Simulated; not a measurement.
HBr: one atom moved over a plane

Theory: DFT r2SCAN, scalar-relativistic, plane waves, PAW. Cutoff 500 eV, Γ-centred 6×6×4 k-points, Gaussian smearing of 0.05 eV. No spin polarisation. Energies are free energies at this smearing, counted from the undisturbed cell; pressure is positive in compression.

Reference structure (as given, not relaxed at this level; it stands at 2.4 GPa, and it needn't be the usual structure):

```
CELL_PARAMETERS angstrom
3.06000 -2.72000 0.00000
3.06000 2.72000 0.00000
0.00000 0.00000 5.61400
ATOMIC_POSITIONS crystal
H 0.92500 0.07500 0.82100
H 0.07500 0.92500 0.32100
Br 0.75000 0.25000 0.00000
Br 0.25000 0.75000 0.50000
```

The cell holds molecules and no dispersion correction was added, so their binding is poorly described.

Atom 3 (Br) is moved by p along (0.000, 1.000, 0.000) and q along (0.000, 0.000, 1.000) (Å), all else fixed. Points are written (p, q).

Energy above the undisturbed cell in eV/cell (a dash: not computed):

```
 p \ q  -0.450  -0.225  0.000  0.225  0.450
-0.450       –    8.06   2.11   0.35   0.45
-0.225    8.70    3.16   0.63   0.04   0.43
 0.000    2.43    0.69   0.00   0.11   0.66
 0.225    0.33    0.00   0.08   0.48   1.08
 0.450    0.15    0.27   0.58   1.04   1.59
```

Pressure in GPa:

```
 p \ q  -0.450  -0.225  0.000  0.225  0.450
-0.450       –    28.0   13.2    5.4    2.3
-0.225    29.2    16.1    7.2    2.2    0.2
 0.000    13.9     7.2    2.4   -0.3   -1.5
 0.225     5.0     1.7   -0.6   -2.0   -2.5
 0.450     0.5    -1.1   -2.3   -2.9   -3.0
```

Gap on the k-mesh in eV:

| p \ q | -0.450 | -0.225 | 0.000 | 0.225 | 0.450 |
| --- | --- | --- | --- | --- | --- |
| -0.450 | – | 5.86 | 5.88 | 5.57 | 4.63 |
| -0.225 | 5.64 | 5.71 | 5.70 | 5.29 | 4.25 |
| 0.000 | 5.51 | 5.54 | 5.41 | 4.76 | 3.67 |
| 0.225 | 5.28 | 5.18 | 4.78 | 3.87 | 2.90 |
| 0.450 | 4.68 | 4.38 | 3.71 | 2.93 | 2.18 |

Cost: 24 runs of about 6.4 core-minutes in all, on Arm Neoverse V1 (shared hosts).